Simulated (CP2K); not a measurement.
## In2Au under changes of volume

One of the cells (22.907 Å³/atom); the others are scaled copies at fixed shape and fractional positions:

```xyz
3
Lattice="4.5976 0.0000 0.0000 2.2988 3.9816 0.0000 2.2988 1.3272 3.7539" Properties=species:S:1:pos:R:3 pbc="T T T"
Au    0.0000    0.0000    0.0000
In    6.8964    3.9816    2.8154
In    2.2988    1.3272    0.9385
```

| Item | Value |
| --- | --- |
| Program | CP2K 2026.2 |
| Functional | LDA |
| Potentials or basis | GTH_POTENTIALS Au GTH-PADE-q11, In GTH-PADE-q13; TZVP-MOLOPT-PBE-GTH basis |
| Density cutoff | 6803 eV |
| k mesh | 7 × 7 × 7 |
| Occupations | fermi-dirac, width 0.1 eV |
| Spin | no spin polarisation |

```tsv
volume (Å³/atom)	energy over the lowest point (meV/atom)	pressure (GPa)
21.532	23.91	5.7
21.990	?	?
22.448	3.13	1.8
22.907	0.00	0.3
23.365	0.94	-1.1
23.823	5.54	-2.3
24.281	13.49	-3.4
```

Problem. What does the run at 21.990 Å³/atom give?

Solution. Energy over the lowest point 10.87 meV/atom; pressure 3.6 GPa.

Worked out: A Birch-Murnaghan fit of order 3 (a polynomial in V^(-2/3)) to the other rows has its minimum at 23.02 Å³/atom with B0 = V·E''(V) = 70 GPa and B' = 4.7. It gives 10.94 meV/atom at 21.990 Å³/atom, against the run's 10.87, and -dE/dV = 3.6 GPa, against 3.6.

Energies are extrapolated to zero smearing.

Caveats: with these potentials and basis sets, volumes of gold and of layered tellurides can stand 1.5 % and more from those of plane-wave programs; the basis of atomic orbitals isn't converged, which shifts pressures, moduli and gaps.

Cost: 7 timed runs behind this (LDA single point; inputs of 3 atoms) needed 1.8 to 2.5 min of wall time each (median 2.3 min), on one thread of Arm Neoverse V2. Launch command: `OMP_NUM_THREADS=1 cp2k.psmp -i in2au_eos.inp -o in2au_eos.out`. The hosts were shared, so the times are rough.
